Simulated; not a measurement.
Input and command of a calculation (plane waves; scalar-relativistic PAW potentials unless the input names others):

```yaml
crystal:
  lattice:
    - [4.3833795273, 0.0, 0.0]
    - [-2.1916897636, 3.7961180251, 0.0]
    - [0.0, 0.0, 7.1535456852]
  atoms:
    - { symbol: Cd, position: [0.3333333333, 0.6666666667, 0.0045810803] }
    - { symbol: Cd, position: [0.6666666667, 0.3333333333, 0.5045810803] }
    - { symbol: Se, position: [0.3333333333, 0.6666666667, 0.3804189197] }
    - { symbol: Se, position: [0.6666666667, 0.3333333333, 0.8804189197] }
basis:
  ecutwfc: 420
kpoints:
  mp_grid: { grid: [12, 12, 6] }
hamiltonian:
  xc: pbe
scf:
  occupations: { method: gaussian, width: 0.02 }
output:
  forces: true
  eigenvalues: true
  stress: true
relax:
  adjacent_minimum: "off"
  f_tol: 0.05
  max_steps: 80
  cell: { stress_tol: 0.05 }
  max_displacement: 0.5
```

```bash
dft run input.yaml --threads 1 --pin off --max-ram 2560MiB --backend cpu --events-out ev --progress --plain --runs-dir out
```

Abridged log:
```
Basis set: ecut = 420 eV, 2333 PW (Γ), exchange–correlation on 60×60×96 points (8 copies of the dense FFT grid, shifted against one another)
Bands: 44, of which v1, the nominal top of the filled ones, is band 36 counted from 1 (35 counted from 0)
Symmetry: 12 space group operations
k-points: 76 of 864 (time reversal used)
SCF iter   1: F=—  HF=-27449.588617 eV  |F-HF|=—  |Δ(HF+E_count)|=         —  Δρ=1.04e-3  dr2=2.68e-3  ethr=1.77e-3  ⟨swp⟩=6.6  Hψ=12562  notcnv=0  defer=1
SCF iter   2: F=—  HF=-27449.589396 eV  |F-HF|=—  |Δ(HF+E_count)|=   7.79e-4  Δρ=5.67e-4  dr2=7.37e-4  ethr=3.72e-6  ⟨swp⟩=2.0  Hψ=5703  notcnv=0  defer=223
SCF iter   3: F=—  HF=-27449.589434 eV  |F-HF|=—  |Δ(HF+E_count)|=   3.81e-5  Δρ=2.11e-4  dr2=4.45e-5  ethr=1.02e-6  ⟨swp⟩=2.0  Hψ=4929  notcnv=0  defer=223
SCF iter   4: F=—  HF=-27449.589480 eV  |F-HF|=—  |Δ(HF+E_count)|=   4.59e-5  Δρ=1.06e-4  dr2=1.57e-5  ethr=6.17e-8  ⟨swp⟩=2.0  Hψ=5247  notcnv=0  defer=223
SCF iter   5: F=—  HF=-27449.589506 eV  |F-HF|=—  |Δ(HF+E_count)|=   2.56e-5  Δρ=4.56e-5  dr2=3.53e-6  ethr=2.18e-8  ⟨swp⟩=2.0  Hψ=4489  notcnv=0  defer=223
SCF iter   6: F=—  HF=-27449.589507 eV  |F-HF|=—  |Δ(HF+E_count)|=   1.09e-6  Δρ=1.13e-5  dr2=1.40e-7  ethr=4.90e-9  ⟨swp⟩=2.0  Hψ=4489  notcnv=0  defer=223
SCF iter   7: F=-27449.589507 eV  HF=-27449.589507 eV  |F-HF|=4.26e-10  |Δ(HF+E_count)|=   3.59e-7  Δρ=4.28e-6  dr2=1.87e-8  ethr=1.39e-10  ⟨swp⟩=8.2  Hψ=14405  notcnv=0
SCF 1 converged in 7 iterations: F = -27449.589507 eV  dr2 = 1.87e-8
relax step   1: F+E_penalty+E_count = -27449.58950704 eV  Δ(F+E_penalty+E_count) = +0.000e0 eV  max|allowed force component| = 1.293e-3 eV/Å  Δτ_max = 0.0000 Å  P = -0.003 GPa  Ω = 119.034 Å³  (7 SCF iters, dr2 threshold 1.00e-7 eV, accepted)
Initial density: handed on by an earlier stage of this run
Initial wavefunctions: pseudopotential atomic-orbital guess (no wavefunctions were taken with the density)
SCF iter   1: F=—  HF=-27449.589495 eV  |F-HF|=—  |Δ(HF+E_count)|=         —  Δρ=4.36e-6  dr2=1.88e-8  ethr=9.36e-8  ⟨swp⟩=3.0  Hψ=21212  notcnv=0
SCF iter   2: F=—  HF=-27449.589507 eV  |F-HF|=—  |Δ(HF+E_count)|=   1.24e-5  Δρ=1.59e-6  dr2=3.80e-9  ethr=2.61e-11  ⟨swp⟩=2.1  Hψ=6093  notcnv=0
SCF iter   3: F=—  HF=-27449.589507 eV  |F-HF|=—  |Δ(HF+E_count)|=   6.20e-9  Δρ=8.60e-7  dr2=1.46e-9  ethr=5.27e-12  ⟨swp⟩=2.0  Hψ=3881  notcnv=0
SCF iter   4: F=—  HF=-27449.589507 eV  |F-HF|=—  |Δ(HF+E_count)|=   4.83e-9  Δρ=2.76e-7  dr2=1.30e-10  ethr=2.03e-12  ⟨swp⟩=2.0  Hψ=4684  notcnv=0
SCF iter   5: F=-27449.589507 eV  HF=-27449.589507 eV  |F-HF|=1.46e-11  |Δ(HF+E_count)|=  2.55e-10  Δρ=1.06e-7  dr2=1.71e-11  ethr=1.00e-12  ⟨swp⟩=4.0  Hψ=11156  notcnv=0
SCF 2 converged in 5 iterations: F = -27449.589507 eV  dr2 = 1.71e-11
SCF converged after 5 iterations
Free energy (F): -27449.589507 eV
Harris-Foulkes:  -27449.589507 eV  (|F-HF|=1.46e-11)
Internal energy: -27449.589507 eV  (E = F + TS)
E sigma→0 (E₀):  -27449.589507 eV
Fermi energy:    6.965081 eV
--- Forces (eV/Å), atoms counted from 1 ---
  atom   1  Cd     0.00000000     0.00000000     0.00128490
  atom   2  Cd     0.00000000     0.00000000     0.00128490
  atom   3  Se     0.00000000     0.00000000    -0.00128513
  atom   4  Se     0.00000000     0.00000000    -0.00128513
--- Stress (GPa, compression-positive) ---
       -0.004676       0.000000       0.000000
        0.000000      -0.004676       0.000000
        0.000000       0.000000       0.001772
  P = ⅓ Tr σ = -0.0025 GPa (-0.025 kbar)
--- Relaxed structure (1 steps of the walk, 1 accepted, 1 SCFs on fresh bases) ---
  F+E_penalty+E_count = -27449.58950706 eV   max|allowed force component| = 1.285e-3 eV/Å   (the final SCF, on the basis selected at the relaxed cell)
  cell:  # Å, volume = 119.0338 Å³
    - [4.38337952, 0.0, 0.0]
    - [-2.19168976, 3.79611802, 0.0]
    - [0.0, 0.0, 7.1535456852]
  atoms:
    - { symbol: Cd, position: [0.33333333, 0.66666666, 0.00458108] }
    - { symbol: Cd, position: [0.66666666, 0.33333333, 0.50458108] }
    - { symbol: Se, position: [0.33333333, 0.66666666, 0.38041891] }
    - { symbol: Se, position: [0.66666666, 0.33333333, 0.88041891] }
```

Apart from outputs and empty bands, the input differs from a reference run on usual settings in relax.f_tol: 0.005 → 0.05; relax.max_displacement: not typed → 0.5. The reference, at the same start, ended its own course with a relaxed volume of 29.76 Å³/atom, pressure 0.00 GPa, largest force 0.001 eV/Å, gap on the mesh 0.54 eV. This run converged in 12 SCF iterations over all its steps (reference: 12) with an energy at zero smearing within 0.01 meV/atom of the reference's, a relaxed volume of 29.76 Å³/atom, pressure 0.00 GPa, largest force 0.001 eV/Å, gap on the mesh 0.54 eV.

It took 77 s on 1 thread of Arm Neoverse V2, with other jobs on the host, peak memory 0.54 GiB.